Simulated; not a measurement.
Here is a calculation.

File input.yaml:

```yaml
crystal:
  lattice:
    - [0.0, 2.694, 2.694]
    - [2.694, 0.0, 2.694]
    - [2.694, 2.694, 0.0]
  atoms:
    - { symbol: Cd, position: [0.0, 0.0, 0.0] }
    - { symbol: F, position: [0.75, 0.75, 0.75] }
    - { symbol: F, position: [0.25, 0.25, 0.25] }
kpoints:
  mp_grid: { grid: [9, 9, 9] }
  band_path:
    path:
      - [0.0, 0.0, 0.0]
      - [0.5, 0.0, 0.5]
      - [0.5, 0.25, 0.75]
      - [0.375, 0.375, 0.75]
      - [0.0, 0.0, 0.0]
      - [0.5, 0.5, 0.5]
      - [0.625, 0.25, 0.625]
      - [0.5, 0.25, 0.75]
    npoints: 8
scf:
  occupations: { method: fermi_dirac, width: 0.05 }
hamiltonian:
  xc: r2scan
  pseudopotentials: { kind: all_electron, lapw: { basis_error: 0.002 } }
output:
  forces: true
  stress: true
  eigenvalues: true
```

Potentials or basis: all-electron LAPW, scalar-relativistic.

Command:

```sh
$ dft run input.yaml --threads 2 --pin off --max-ram 6144MiB --backend cpu --events-out ev --progress --plain --runs-dir out
```

What does it give for the band gap along the path?

3.80 eV, indirect (least direct gap 4.31 eV).

Estimate the pressure.

0.0 GPa.

Predict the band gap on the k mesh.

3.83 eV, indirect (least direct gap 4.31 eV).

Levels at the corners of the path, in eV from the valence-band top:
```csv
point,band 20,band 21,band 22,band 23,band 24,band 25
Γ,-0.51,-0.51,-0.51,3.80,13.64,13.64
X,-0.52,-0.09,-0.09,8.93,10.59,12.22
W,-1.52,-0.62,0.00,8.99,11.87,12.65
K,-0.96,-0.35,-0.20,8.87,11.59,11.69
Γ,-0.51,-0.51,-0.51,3.80,13.64,13.64
L,-1.84,-0.41,-0.41,8.03,9.70,15.64
U,-0.96,-0.35,-0.20,8.87,11.59,11.69
W,-1.52,-0.62,0.00,8.99,11.87,12.65
```

r2SCAN opens gaps a little over a GGA but as a rule still falls short of measured ones.

Cost: a run of the r2SCAN band structure behind this (3 atoms in its input) took 9.6 s on 2 threads of Arm Neoverse V2, with a peak memory of 0.39 GiB. The host was shared, and the program was a development build.
